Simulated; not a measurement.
# CaSi (Cmcm): equation of state

How stiff is CaSi in PBEsol, and what volume does it want? The cell is scaled to several volumes.

All numbers are computed with an electronic-structure code; they aren't measurements. Logs are shortened: lines on timing, memory, paths and dates and some standing lists are left out, and cuts for length are marked.

## (1) The crystal as given

Symmetry: Cmcm, No. 63, orthorhombic system. The conventional cell has a = 4.590 Å, b = 10.795 Å, c = 3.910 Å, α = 90.00°, β = 90.00°, γ = 90.00°. Around Ca (site symmetry m2m) lie 7 Si at 3.11 to 3.23 Å. Around Si (site symmetry m2m) lie 2 Si at 2.47 Å.

## (2) Equation of state, PBEsol

Potentials or basis: all-electron LAPW, scalar-relativistic.

No new run: the results of the series are fitted here.

What came out:

```
Equilibrium volume                        : 22.99 Å³/atom
Bulk modulus at fixed shape and positions : 60 GPa
Pressure derivative of the bulk modulus   : 4.3
```

Energy against volume, from the lowest point:
| volume (Å³/atom) | energy (meV/atom) |
| --- | --- |
| 22.764 | 0.00 |
| 23.248 | 0.07 |
| 23.733 | 3.73 |
| 24.217 | 10.59 |
| 24.701 | 20.33 |
| 25.186 | 32.65 |
| 25.670 | 47.27 |

Caveat: the cell was scaled at fixed shape and fractional positions, which overstates the stiffness of a crystal with free parameters, most of all of layers and chains.

The PBEsol equation of state behind this (4 atoms in its input) took 68 s of wall time on 2 threads of Arm Neoverse V2. The host was shared, so the time is rough. The program was a development build.
